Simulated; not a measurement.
# Cs3AlF6 (database structure): how the settings move a single-point run

How sensitive is a single-point run of Cs3AlF6 (database structure) to its settings? A reference run comes first, then four runs with altered input.

Program: an electronic-structure code. Level of theory: reference: DFT r2SCAN, plane waves, PAW, scalar-relativistic, no spin polarisation. These are calculated values, not measurements.

## (1) The starting structure

The structure is cubic, space group Fm-3m (No. 225). Conventional cell: a = 9.304 Å, b = 9.304 Å, c = 9.304 Å, α = 90.00°, β = 90.00°, γ = 90.00°. Cs (site symmetry -43m) has 12 F at 3.33 Å as nearest neighbours. Cs (site symmetry m-3m) is surrounded by 6 F at 2.86 Å. Around Al (site symmetry m-3m) lie 6 F at 1.79 Å. F (site symmetry 4mm) has 1 Al at 1.79 Å as nearest neighbours.

As a file:

```cif
data_structure
_symmetry_space_group_name_H-M 'P 1'
_symmetry_Int_Tables_number 1
_cell_length_a 6.5789
_cell_length_b 6.5789
_cell_length_c 6.5789
_cell_angle_alpha 60.000
_cell_angle_beta 60.000
_cell_angle_gamma 60.000
_cell_volume 201.35
loop_
_atom_site_label
_atom_site_type_symbol
_atom_site_fract_x
_atom_site_fract_y
_atom_site_fract_z
_atom_site_occupancy
Cs1 Cs 0.25000 0.25000 0.25000 1
Cs2 Cs 0.75000 0.75000 0.75000 1
Cs3 Cs 0.00000 0.00000 0.00000 1
Al1 Al 0.50000 0.50000 0.50000 1
F1 F 0.30760 0.69240 0.30760 1
F2 F 0.30760 0.69240 0.69240 1
F3 F 0.69240 0.30760 0.69240 1
F4 F 0.69240 0.30760 0.30760 1
F5 F 0.30760 0.30760 0.69240 1
F6 F 0.69240 0.69240 0.30760 1
```

## (2) The reference run

File input.yaml:

```yaml
crystal:
  lattice:
    - [0.0, 4.651988, 4.651988]
    - [4.651988, 0.0, 4.651988]
    - [4.651988, 4.651988, 0.0]
  atoms:
    - { symbol: Cs, position: [0.25, 0.25, 0.25] }
    - { symbol: Cs, position: [0.75, 0.75, 0.75] }
    - { symbol: Cs, position: [0.0, 0.0, 0.0] }
    - { symbol: Al, position: [0.5, 0.5, 0.5] }
    - { symbol: F, position: [0.3076, 0.6924, 0.3076] }
    - { symbol: F, position: [0.3076, 0.6924, 0.6924] }
    - { symbol: F, position: [0.6924, 0.3076, 0.6924] }
    - { symbol: F, position: [0.6924, 0.3076, 0.3076] }
    - { symbol: F, position: [0.3076, 0.3076, 0.6924] }
    - { symbol: F, position: [0.6924, 0.6924, 0.3076] }
  symmetry: { tolerance: 0.0003 }
kpoints:
  mp_grid: { grid: [4, 4, 4], shift: [0, 0, 0] }
magnetization:
  spin_polarized: false
scf:
  occupations: { method: fermi_dirac }
hamiltonian:
  pseudopotentials: { kind: paw }
  xc: r2scan
basis:
  ecutwfc: 500
output:
  forces: true
  stress: true
  eigenvalues: true
```

Launch:

```sh
> dft run input.yaml --threads 1 --pin off --max-ram 2560MiB --backend cpu --events-out ev --progress --plain --runs-dir out
```

What it wrote, shortened:

```text
Warning: RAYON_NUM_THREADS=1 ignored (pool sized by the plan → 1); use --threads N
[...]
Pseudopotentials: kind: paw
Pseudopotential: Cs, paw, valence charge 9, recommended cutoff 500 eV (meta_gga), Cs.paw
Pseudopotential: Al, paw, valence charge 3, recommended cutoff 500 eV (meta_gga), Al.paw
Pseudopotential: F, paw, valence charge 7, recommended cutoff 500 eV (meta_gga), F.paw
Functional definition: r2SCAN
[...]
Crystal: 10 atoms, lattice volume = 201.347 Å³
Basis set: ecut = 500 eV, 5029 PW (Γ), exchange–correlation on 192×192×192 points (64 copies of the dense FFT grid, shifted against one another)
Bands: 46, of which v1, the nominal top of the filled ones, is band 36 counted from 1 (35 counted from 0)
Symmetry: 48 space group operations
Space group: Fm-3m (ITA 225), of the structure as read, at distance tolerance 1.8e-3 Å
k-points: 8 of 64
[...]
SCF iter   1: F=—  HF=-22473.122764 eV  |F-HF|=—  |Δ(HF+E_count)|=         —  Δρ=7.31e-3  dr2=1.09e-1  dr2_τ=2.54e-1  ethr=1.77e-3  ⟨swp⟩=12.1  Hψ=1929  notcnv=0
[...]
SCF iter   6: F=-22473.342901 eV  HF=-22473.342901 eV  |F-HF|=2.16e-8  |Δ(HF+E_count)|=   1.66e-7  Δρ=7.23e-6  dr2=9.11e-8  dr2_τ=6.16e-9  ethr=1.39e-10  ⟨swp⟩=7.4  Hψ=1937  notcnv=0
[...]
SCF converged after 6 iterations
Free energy (F): -22473.342901 eV
[...]
E sigma→0 (E₀):  -22473.342901 eV
Fermi energy:    5.901684 eV
[...]
--- Forces (eV/Å), atoms counted from 1 ---
  atom   1  Cs     0.00000000    -0.00000000     0.00000000
  atom   2  Cs     0.00000000    -0.00000000     0.00000000
  atom   3  Cs    -0.00000000     0.00000000    -0.00000000
  atom   4  Al    -0.00000000     0.00000000    -0.00000000
  atom   5  F      0.00000000    -0.68609783    -0.00000000
  atom   6  F      0.68609783     0.00000000     0.00000000
  atom   7  F     -0.00000000     0.68609783    -0.00000000
  atom   8  F     -0.68609783    -0.00000000     0.00000000
[...]
--- Stress (GPa, compression-positive) ---
        0.837811       0.000000       0.000000
        0.000000       0.837811       0.000000
        0.000000      -0.000000       0.837811
  P = ⅓ Tr σ = 0.8378 GPa (8.378 kbar)
--- Band table (eV; the first three rows and the last of 8) ---
[...]
```

Wall time 12 s (1 thread of Arm Neoverse V1, shared host); peak memory 0.92 GiB.

## (3) Changed: spin_polarized true, occupations.method tetrahedron, xc_grid 1

input.yaml: that of step 2 with these lines changed.

```diff
@@ -20,5 +20,5 @@
 magnetization:
-  spin_polarized: false
+  spin_polarized: true
 scf:
-  occupations: { method: fermi_dirac }
+  occupations: { method: tetrahedron }
 hamiltonian:
@@ -28,2 +28,3 @@
   ecutwfc: 500
+  xc_grid: 1
 output:
```

Launch:

```sh
> dft run input.yaml --threads 1 --pin off --max-ram 2560MiB --backend cpu --events-out ev --progress --plain --runs-dir out
```

What it wrote, shortened:

```text
Warning: output.forces, output.stress, relax.cell or npt_langevin: where a Kohn–Sham band that disperses or a degenerate level is filled in part under the method tetrahedron, the forces or the stress that this run publishes need not agree with its energy (scf.occupations.method in the [...]
Warning: RAYON_NUM_THREADS=1 ignored (pool sized by the plan → 1); use --threads N
band count auto-derived: 47 (N_el = 72.0; filled up to band 36; 46 by the electrons, moments and atoms)
[...]
Pseudopotentials: kind: paw
Pseudopotential: Cs, paw, valence charge 9, recommended cutoff 500 eV (meta_gga), Cs.paw
Pseudopotential: Al, paw, valence charge 3, recommended cutoff 500 eV (meta_gga), Al.paw
Pseudopotential: F, paw, valence charge 7, recommended cutoff 500 eV (meta_gga), F.paw
Functional definition: r2SCAN
[...]
Crystal: 10 atoms, lattice volume = 201.347 Å³
Basis set: ecut = 500 eV, 5029 PW (Γ)
Bands: 47, of which v1, the nominal top of the filled ones, is band 36 counted from 1 (35 counted from 0)
Symmetry: 48 space group operations
[...]
Per-site moments (μB) at R_I (Å): [(0.0, 1.3747885902916646), (0.0, 1.3747885902916643), (0.0, 1.1805349947600001), (0.0, 0.7384100552399999), (0.0, 0.7384100552400001), (0.0, 0.7384100552399999), (0.0, 0.7384100552399999), (0.0, 0.7384100552400001), (0.0, 0.7384100552400001), (0.0, [...]
Free energy (F): -22473.345924 eV
[...]
E sigma→0 (E₀):  -22473.345924 eV
Fermi energy:    2.060873 eV
[...]
--- Forces (eV/Å), atoms counted from 1 ---
  atom   1  Cs     0.00000000    -0.00000000    -0.00000000
  atom   2  Cs     0.00000000     0.00000000     0.00000000
  atom   3  Cs    -0.00000000     0.00000000    -0.00000000
  atom   4  Al    -0.00000000     0.00000000     0.00000000
  atom   5  F      0.00000000    -0.70287868     0.00000000
  atom   6  F      0.70287868     0.00000000     0.00000000
  atom   7  F     -0.00000000     0.70287868    -0.00000000
  atom   8  F     -0.70287868    -0.00000000     0.00000000
[...]
--- Stress (GPa, compression-positive) ---
        0.855861      -0.000000      -0.000000
        0.000000       0.855861       0.000000
       -0.000000       0.000000       0.855861
  P = ⅓ Tr σ = 0.8559 GPa (8.559 kbar)
--- Band table (eV; the first three rows and the last of 16) ---
[...]
```

It took 12 s on 1 thread of Arm Neoverse V1, shared host; peak memory 0.64 GiB.

With the changed spin polarisation, smearing and numerical grids the energy stays within 0.5 meV/atom: no moment was seeded, so none could form, and both runs end non-magnetic.

## (4) Changing settings: lower_state_search standard

input.yaml: that of step 2 with these lines changed.

```diff
@@ -23,2 +23,3 @@
   occupations: { method: fermi_dirac }
+  lower_state_search: standard
 hamiltonian:
```

Launch:

```sh
> dft run input.yaml --threads 1 --pin off --max-ram 2560MiB --backend cpu --events-out ev --progress --plain --runs-dir out
```

What it wrote, shortened:

```text
Warning: RAYON_NUM_THREADS=1 ignored (pool sized by the plan → 1); use --threads N
[...]
Pseudopotentials: kind: paw
Pseudopotential: Cs, paw, valence charge 9, recommended cutoff 500 eV (meta_gga), Cs.paw
Pseudopotential: Al, paw, valence charge 3, recommended cutoff 500 eV (meta_gga), Al.paw
Pseudopotential: F, paw, valence charge 7, recommended cutoff 500 eV (meta_gga), F.paw
Functional definition: r2SCAN
[...]
Crystal: 10 atoms, lattice volume = 201.347 Å³
Basis set: ecut = 500 eV, 5029 PW (Γ), exchange–correlation on 192×192×192 points (64 copies of the dense FFT grid, shifted against one another)
Bands: 46, of which v1, the nominal top of the filled ones, is band 36 counted from 1 (35 counted from 0)
Symmetry: 48 space group operations
Space group: Fm-3m (ITA 225), of the structure as read, at distance tolerance 1.8e-3 Å
k-points: 8 of 64
[...]
SCF converged after 6 iterations
Free energy (F): -22473.342901 eV
[...]
E sigma→0 (E₀):  -22473.342901 eV
Fermi energy:    5.901684 eV
[...]
--- Forces (eV/Å), atoms counted from 1 ---
  atom   1  Cs     0.00000000    -0.00000000     0.00000000
  atom   2  Cs     0.00000000    -0.00000000     0.00000000
  atom   3  Cs    -0.00000000     0.00000000    -0.00000000
  atom   4  Al    -0.00000000     0.00000000    -0.00000000
  atom   5  F      0.00000000    -0.68609783    -0.00000000
  atom   6  F      0.68609783     0.00000000     0.00000000
  atom   7  F     -0.00000000     0.68609783    -0.00000000
  atom   8  F     -0.68609783    -0.00000000     0.00000000
[...]
--- Stress (GPa, compression-positive) ---
        0.837811       0.000000       0.000000
        0.000000       0.837811       0.000000
        0.000000      -0.000000       0.837811
  P = ⅓ Tr σ = 0.8378 GPa (8.378 kbar)
--- Band table (eV; the first three rows and the last of 8) ---
[...]
```

It took 13 s on 1 thread of Arm Neoverse V1, shared host; peak memory 0.92 GiB.

The changed input (search for lower states) leaves the energy the same to the digits printed.

## (5) Changing settings: mixing.algorithm anderson, mixing.beta 0.05, mixing.ndim 4

input.yaml: that of step 2 with these lines changed.

```diff
@@ -23,2 +23,3 @@
   occupations: { method: fermi_dirac }
+  mixing: { algorithm: anderson, beta: 0.05, ndim: 4 }
 hamiltonian:
```

Launch:

```sh
> dft run input.yaml --threads 1 --pin off --max-ram 2560MiB --backend cpu --events-out ev --progress --plain --runs-dir out
```

What it wrote, shortened:

```text
Warning: RAYON_NUM_THREADS=1 ignored (pool sized by the plan → 1); use --threads N
[...]
Pseudopotentials: kind: paw
Pseudopotential: Cs, paw, valence charge 9, recommended cutoff 500 eV (meta_gga), Cs.paw
Pseudopotential: Al, paw, valence charge 3, recommended cutoff 500 eV (meta_gga), Al.paw
Pseudopotential: F, paw, valence charge 7, recommended cutoff 500 eV (meta_gga), F.paw
Functional definition: r2SCAN
[...]
Crystal: 10 atoms, lattice volume = 201.347 Å³
Basis set: ecut = 500 eV, 5029 PW (Γ), exchange–correlation on 192×192×192 points (64 copies of the dense FFT grid, shifted against one another)
Bands: 46, of which v1, the nominal top of the filled ones, is band 36 counted from 1 (35 counted from 0)
Symmetry: 48 space group operations
Space group: Fm-3m (ITA 225), of the structure as read, at distance tolerance 1.8e-3 Å
k-points: 8 of 64
[...]
Free energy (F): -22473.342901 eV
[...]
E sigma→0 (E₀):  -22473.342901 eV
Fermi energy:    5.901597 eV
[...]
--- Forces (eV/Å), atoms counted from 1 ---
  atom   1  Cs    -0.00000000    -0.00000000     0.00000000
  atom   2  Cs     0.00000000     0.00000000    -0.00000000
  atom   3  Cs    -0.00000000     0.00000000     0.00000000
  atom   4  Al    -0.00000000     0.00000000    -0.00000000
  atom   5  F      0.00000000    -0.68603165     0.00000000
  atom   6  F      0.68603165     0.00000000     0.00000000
  atom   7  F     -0.00000000     0.68603165     0.00000000
  atom   8  F     -0.68603165    -0.00000000     0.00000000
[...]
--- Stress (GPa, compression-positive) ---
        0.837582       0.000000      -0.000000
       -0.000000       0.837582       0.000000
        0.000000       0.000000       0.837582
  P = ⅓ Tr σ = 0.8376 GPa (8.376 kbar)
--- Band table (eV; the first three rows and the last of 8) ---
[...]
```

It took 16 s on 1 thread of Arm Neoverse V1, shared host; peak memory 0.91 GiB.

The changed mixing doesn't alter the result here (within 0.5 meV/atom). Cost: 13 SCF cycles against 6.

## (6) Changed: occupations.method gaussian, occupations.width 0.01, accuracy medium

input.yaml: that of step 2 with these lines changed.

```diff
@@ -22,3 +22,3 @@
 scf:
-  occupations: { method: fermi_dirac }
+  occupations: { method: gaussian, width: 0.01 }
 hamiltonian:
@@ -32 +32,2 @@
   eigenvalues: true
+accuracy: medium
```

Launch:

```sh
> dft run input.yaml --threads 1 --pin off --max-ram 2560MiB --backend cpu --events-out ev --progress --plain --runs-dir out
```

What it wrote, shortened:

```text
Warning: RAYON_NUM_THREADS=1 ignored (pool sized by the plan → 1); use --threads N
[...]
Pseudopotentials: kind: paw
Pseudopotential: Cs, paw, valence charge 9, recommended cutoff 500 eV (meta_gga), Cs.paw
Pseudopotential: Al, paw, valence charge 3, recommended cutoff 500 eV (meta_gga), Al.paw
Pseudopotential: F, paw, valence charge 7, recommended cutoff 500 eV (meta_gga), F.paw
Functional definition: r2SCAN
[...]
Crystal: 10 atoms, lattice volume = 201.347 Å³
Basis set: ecut = 500 eV, 5029 PW (Γ), exchange–correlation on 192×192×192 points (64 copies of the dense FFT grid, shifted against one another)
Bands: 46, of which v1, the nominal top of the filled ones, is band 36 counted from 1 (35 counted from 0)
Symmetry: 48 space group operations
Space group: Fm-3m (ITA 225), of the structure as read, at distance tolerance 1.8e-3 Å
k-points: 8 of 64
[...]
SCF converged after 6 iterations
Free energy (F): -22473.342901 eV
[...]
E sigma→0 (E₀):  -22473.342901 eV
Fermi energy:    5.655650 eV
[...]
--- Forces (eV/Å), atoms counted from 1 ---
  atom   1  Cs    -0.00000000    -0.00000000    -0.00000000
  atom   2  Cs    -0.00000000     0.00000000    -0.00000000
  atom   3  Cs    -0.00000000     0.00000000    -0.00000000
  atom   4  Al    -0.00000000     0.00000000    -0.00000000
  atom   5  F      0.00000000    -0.68608526    -0.00000000
  atom   6  F      0.68608526     0.00000000     0.00000000
  atom   7  F     -0.00000000     0.68608526     0.00000000
  atom   8  F     -0.68608526    -0.00000000     0.00000000
[...]
--- Stress (GPa, compression-positive) ---
        0.837872      -0.000000      -0.000000
       -0.000000       0.837872      -0.000000
       -0.000000      -0.000000       0.837872
  P = ⅓ Tr σ = 0.8379 GPa (8.379 kbar)
--- Band table (eV; the first three rows and the last of 8) ---
[...]
```

Wall time 12 s (1 thread of Arm Neoverse V1, shared host); peak memory 0.92 GiB.

The changed input (smearing) leaves the energy the same to the digits printed.

## (7) Side by side

| run | ending | energy change | pressure (GPa) | gap (eV) | force (eV/Å) | cycles | time |
| --- | --- | --- | --- | --- | --- | --- | --- |
| reference | converged | 0 | 0.8 | 7.19 | 0.69 | 6 | 12 s |
| 1: spin_polarized true, occupations.method tetrahedron, xc_grid 1 | converged | -0.3 meV/atom (σ→0) | 0.9 | 7.19 | 0.70 | 9 | 12 s |
| 2: lower_state_search standard | converged | 0.0 meV/atom | 0.8 | 7.19 | 0.69 | 6 | 13 s |
| 3: mixing.algorithm anderson, mixing.beta 0.05, mixing.ndim 4 | converged | 0.0 meV/atom | 0.8 | 7.19 | 0.69 | 13 | 16 s |
| 4: occupations.method gaussian, occupations.width 0.01, accuracy medium | converged | 0.0 meV/atom (σ→0) | 0.8 | 7.19 | 0.69 | 6 | 12 s |

Residual by cycle in the longest SCF loop of each run; runs are numbered as in the table. The quantity is the density residual dr2, in eV.

| cycle | reference | run 1 | run 2 | run 3 | run 4 |
| --- | --- | --- | --- | --- | --- |
| 1 | 0.109 | 27 | 0.109 | 0.109 | 0.108 |
| 2 | 0.013 | 7.29 | 0.013 | 0.107 | 0.0131 |
| 3 | 0.00218 | 2.03 | 0.00218 | 0.0551 | 0.00208 |
| 4 | 6.7e-5 | 0.0425 | 6.7e-5 | 0.00849 | 5.9e-5 |
| 5 | 4.0e-6 | 0.00189 | 4.0e-6 | 0.00723 | 2.7e-6 |
| 6 | 9.1e-8 | 1.1e-4 | 9.1e-8 | 0.00117 | 9.7e-8 |
| 8 | - | 5.4e-7 | - | 1.3e-4 | - |
| 9 | - | 1.7e-8 | - | 3.6e-6 | - |
| 10 | - | - | - | 3.0e-6 | - |
| 11 | - | - | - | 2.7e-6 | - |
| 12 | - | - | - | 1.3e-6 | - |
| 13 | - | - | - | 6.7e-8 | - |

**Reading.** The pressure spans 0.8 to 0.9 GPa over the reference and the converged variants. The gap of the reference lacks spin-orbit coupling, though the cell holds Cs.

These are semilocal Kohn-Sham gaps, which aren't the measured quantity. Such gaps usually fall short of the measured ones.
